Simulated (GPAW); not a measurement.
Crystal: ScC.

```xyz
2
Lattice="0.0000 2.3429 2.3429 2.3429 0.0000 2.3429 2.3429 2.3429 0.0000" Properties=species:S:1:pos:R:3 pbc="T T T"
Sc    0.0000    0.0000    0.0000
C     2.3429    2.3429    2.3429
```

The cell comes from a database or a generator and needn't be the stable form of this composition.

| Quantity | Value |
| --- | --- |
| Program | GPAW 26.7.0 |
| Task | single point |
| Functional | PBE |
| Potentials or basis | GPAW PAW data sets (gpaw-data 1.2.1) |
| Cutoff | 800 eV |
| Basis | pw |
| k mesh | 10 × 10 × 10 |
| Occupations | fermi-dirac, width 0.05 eV |
| Spin | no spin polarisation |

On this cell: pressure -0.9 GPa; largest force zero by symmetry; band gap on the k mesh none (metal or under the smearing width).

The same run follows on a disturbed copy (atoms moved at random, drawn with an rms of 0.05 Å):

```xyz
2
Lattice="0.0000 2.3429 2.3429 2.3429 0.0000 2.3429 2.3429 2.3429 0.0000" Properties=species:S:1:pos:R:3 pbc="T T T"
Sc    0.0147    0.0325    0.0113
C     2.3903    2.3394    2.3576
```

Problem. What changes?

Solution. The energy (extrapolated to zero smearing) moves by +2.8 meV/atom; pressure -0.8 GPa; largest force 0.254 eV/Å; band gap on the k mesh none (metal or under the smearing width).

Forces on the atoms (eV/Å):
```
Sc   0.170 -0.188  0.017
C   -0.170  0.188 -0.017
```

Stress tensor (GPa, compression positive):
```
-0.73  0.05  0.00
 0.05 -0.69  0.01
 0.00  0.01 -0.96
```

Of two timed runs behind this (PBE single point; inputs of 2 atoms), the shorter needed 25 s of wall time and the longer 4 min, on one thread of Arm Neoverse V1. The hosts were shared, so the times are rough.
